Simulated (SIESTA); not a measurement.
**NbRu: band structure with PBEsol**

The system is NbRu.

```xyz
2
Lattice="3.0000 0.0000 0.0000 0.0000 3.0000 0.0000 0.0000 0.0000 3.3800" Properties=species:S:1:pos:R:3 pbc="T T T"
Ru    1.5000    1.5000    1.6900
Nb    0.0000    0.0000    0.0000
```

```yaml
Program: SIESTA 5.4.2
Task: band structure
Functional: PBEsol
Potentials_or_basis: PseudoDojo 0.4 standard (PBEsol files)
Basis: SZP (energy shift 0.003 Ry)
Grid_cutoff: 800 Ry
Energy_shift: 0.003 Ry
k_mesh: 9 × 9 × 8
Occupations: fermi-dirac, width 0.05 eV
Spin: no spin polarisation
```

The pressure is 12.0 GPa and the band gap on the k mesh is none (metal or under the smearing width).

Stress tensor (GPa, compression positive):
```
12.35  0.00  0.00
 0.00 12.35  0.00
 0.00  0.00 11.28
```

Levels at the corners of the path, in eV from the Fermi level:
| point | band 12 | band 13 | band 14 | band 15 | band 16 | band 17 | band 18 | band 19 |
| --- | --- | --- | --- | --- | --- | --- | --- | --- |
| Γ | -2.42 | -2.42 | -1.36 | 0.22 | 1.72 | 3.75 | 3.99 | 3.99 |
| X | -2.51 | -2.18 | -1.82 | -1.02 | -0.94 | 0.24 | 1.99 | 2.18 |
| M | -4.77 | 0.52 | 1.30 | 2.09 | 2.09 | 2.86 | 4.32 | 4.35 |
| Γ | -2.42 | -2.42 | -1.36 | 0.22 | 1.72 | 3.75 | 3.99 | 3.99 |
| Z | -2.74 | -1.64 | -1.64 | -0.57 | 0.23 | 0.61 | 0.61 | 2.56 |
| R | -3.48 | -0.90 | 0.73 | 0.77 | 1.07 | 1.25 | 3.63 | 3.94 |
| A | -3.22 | -2.66 | -2.66 | -0.27 | 0.55 | 3.15 | 4.37 | 10.87 |
| Z | -2.74 | -1.64 | -1.64 | -0.57 | 0.23 | 0.61 | 0.61 | 2.56 |
| X | -2.51 | -2.18 | -1.82 | -1.02 | -0.94 | 0.24 | 1.99 | 2.18 |
| R | -3.48 | -0.90 | 0.73 | 0.77 | 1.07 | 1.25 | 3.63 | 3.94 |
| M | -4.77 | 0.52 | 1.30 | 2.09 | 2.09 | 2.86 | 4.32 | 4.35 |
| A | -3.22 | -2.66 | -2.66 | -0.27 | 0.55 | 3.15 | 4.37 | 10.87 |

Wall time 83 s on 1 thread of Arm Neoverse V1, on a shared host, peak memory 0.34 GiB.

Caveat: the basis of atomic orbitals isn't converged, which shifts pressures, moduli and gaps.
